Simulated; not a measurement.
## Yb on a La site in LaGeI

Level of theory: PBEsol, collinear spin, scalar-relativistic; plane waves to 420 eV (PAW set soft_2), k-mesh 3×3×2 shifted by half a step.

The relaxed host crystal (no gap at this level of theory):

```yaml
crystal:
  lattice:
    - [4.34952, 0.00000, 0.00000]
    - [-2.17476, 3.76680, 0.00000]
    - [0.00000, 0.00000, 11.69294]
  atoms:
    - { symbol: Ge, position: [0.33333, 0.66667, 0.99059] }
    - { symbol: Ge, position: [0.66667, 0.33333, 0.00941] }
    - { symbol: I, position: [0.66667, 0.33333, 0.64914] }
    - { symbol: I, position: [0.33333, 0.66667, 0.35086] }
    - { symbol: La, position: [0.00000, 0.00000, 0.17352] }
    - { symbol: La, position: [0.00000, 0.00000, 0.82648] }
```

Supercell of 24 atoms, rows of the matrix [[0,-2,0],[-2,0,0],[0,0,-1]] times the cell vectors; Yb on a La site at (0.000, 0.000, 0.174) in fractions of the cell above. Atoms are relaxed at the host's cell, from a start shaken by 0.03 Å near the defect. The cell loses 1 of its 8 La, so this is a heavily doped crystal.

Distances from the Yb atom (Å), by shell of the perfect crystal:

```
shell  perfect crystal  relaxed, charge 0
 3 Ge             3.16               3.07
  3 I             3.26               3.13
 3 Ge             3.30               3.32
```

```tsv
charge	moment of the cell (μB)	moment on Yb (μB)	4f electrons on Yb	gap of the cell on the mesh (eV)
0	0.00	0.00	13.8	0.00
```

The moment on Yb matches Yb2+ (4f14) at charge 0.

Formation energy of the neutral defect: 0.68 eV, taking atoms from and to the elements' standard states (no corrections for gases), so it belongs to those chemical potentials alone.

Caveats: 4f shell without a U, which puts 4f levels too near the Fermi level; a moment set at the start was lost; open f or d shells may hold a state above the lowest; small supercell, so energies and levels can be off by tenths of an eV; one random start near the defect, so other minima are possible.

Wall time of the runs, where recorded: PBEsol single point (24 atoms), 5.5 s; PBEsol cell relaxation (6 atoms), 26 s; PBEsol relaxation (24 atoms), 11 min. They ran on 8 threads of Arm Neoverse V2. Launch command: `dft run input.yaml --threads 8 --pin off --max-ram 14336MiB --backend cpu --events-out ev --progress --plain --runs-dir out`. The times give a sense of scale, and aren't a controlled comparison. The machines were shared, so the times are rough. The program was a development build.
